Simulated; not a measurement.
## LiPb: ab initio molecular dynamics

Level of theory: DFT PBEsol, scalar-relativistic, plane waves, PAW. Settings: plane waves to 420 eV, k-mesh 2×2×2 (shifted by 0.5, 0.5, 0.5 steps), Fermi–Dirac smearing 0.05 eV. The mesh is coarse. Spin–orbit coupling is left out, which matters for the heavy elements here. No spin polarisation.

18 atoms, starting at 1.00 times the perfect crystal's volume (space group R-3m, the cell as given, not relaxed at this level); Nosé–Hoover thermostat at 200 K, fixed cell; 38 steps of 3 fs. The run is short and not equilibrated. The crystal has no gap, and so coarse a mesh can leave errors of tens of meV/atom and of a GPa or more. The time step is on the long side.

First frame:

```
CELL_PARAMETERS angstrom
4.98700 0.00000 -6.18801
-2.49350 -4.31887 -6.18801
-2.49350 4.31887 -6.18801
ATOMIC_POSITIONS crystal
Li 0.50000 0.50000 0.50000
Li 0.38889 0.72222 0.05556
Li 0.05556 0.38889 0.72222
Li 0.94444 0.61111 0.27778
Li 0.72222 0.05556 0.38889
Li 0.61111 0.27778 0.94444
Li 0.27778 0.94444 0.61111
Li 0.16667 0.16667 0.16667
Li 0.83333 0.83333 0.83333
Pb 0.66667 0.66667 0.66667
Pb 0.55556 0.88889 0.22222
Pb 0.22222 0.55556 0.88889
Pb 0.11111 0.77778 0.44444
Pb 0.88889 0.22222 0.55556
Pb 0.77778 0.44444 0.11111
Pb 0.44444 0.11111 0.77778
Pb 0.33333 0.33333 0.33333
Pb 0.00000 0.00000 0.00000
```

```
Mean temperature over the second half                                                                                       : 144 K
Mean pressure over the second half (kinetic part included)                                                                  : 0.0 GPa
Mean potential energy above the perfect crystal (as given, at volume ratio 1; the free energy holds the electrons' entropy) : 11 meV/atom
Drift of the conserved energy over the run                                                                                  : 0.056 meV/atom
Mean-square drift of Li from first to last step (mean shift of all atoms removed)                                           : 0.05 Å²
Mean-square drift of Pb from first to last step (mean shift of all atoms removed)                                           : 0.02 Å²
```

Pair distribution functions g(r), second half of the run, up to half the cell's height:

```
r (Å) Li-Li Li-Pb Pb-Pb
 2.65    0.0    0.0    0.0
 2.75    0.0    0.2    0.0
 2.85    0.0    1.2    0.0
 2.95    0.0    5.5    0.0
 3.05    0.0   15.0    0.0
 3.15    0.5    5.2    0.0
 3.25    0.6    1.9    0.6
 3.35    1.0    0.8    1.4
```

Along the run (potential energy from its first value; pressure with the kinetic part):

```csv
t (fs),T (K),ΔE_pot (meV/atom),P (GPa)
0.0,200,0.0,-0.3
3.0,198,0.2,-0.3
6.0,192,1.0,-0.3
9.0,183,2.1,-0.3
12.0,171,3.6,-0.2
15.0,156,5.4,-0.2
18.0,141,7.3,-0.2
21.0,126,9.2,-0.2
24.0,111,11.0,-0.1
27.0,99,12.5,-0.1
30.0,90,13.6,-0.1
33.0,85,14.3,-0.1
36.0,85,14.4,-0.1
39.0,88,14.1,-0.1
42.0,96,13.2,-0.1
45.0,106,12.0,-0.1
48.0,120,10.5,-0.1
51.0,134,8.9,-0.1
54.0,150,7.3,-0.1
57.0,164,5.7,-0.1
60.0,177,4.4,-0.2
63.0,187,3.4,-0.2
66.0,194,2.9,-0.2
69.0,198,2.7,-0.2
72.0,198,3.0,-0.2
75.0,195,3.8,-0.1
78.0,188,5.0,-0.1
81.0,178,6.5,-0.1
84.0,165,8.3,-0.1
87.0,151,10.4,0.0
90.0,136,12.4,0.0
93.0,121,14.5,0.0
96.0,108,16.3,0.0
99.0,96,17.9,0.1
102.0,88,19.1,0.1
105.0,84,19.9,0.1
108.0,83,20.1,0.1
111.0,86,20.0,0.1
114.0,92,19.4,0.1
```

Cost: 1 run of about 3.6 core-minutes (earlier runs that led there not counted), on Intel Xeon 6975P-C (Granite Rapids) (shared hosts).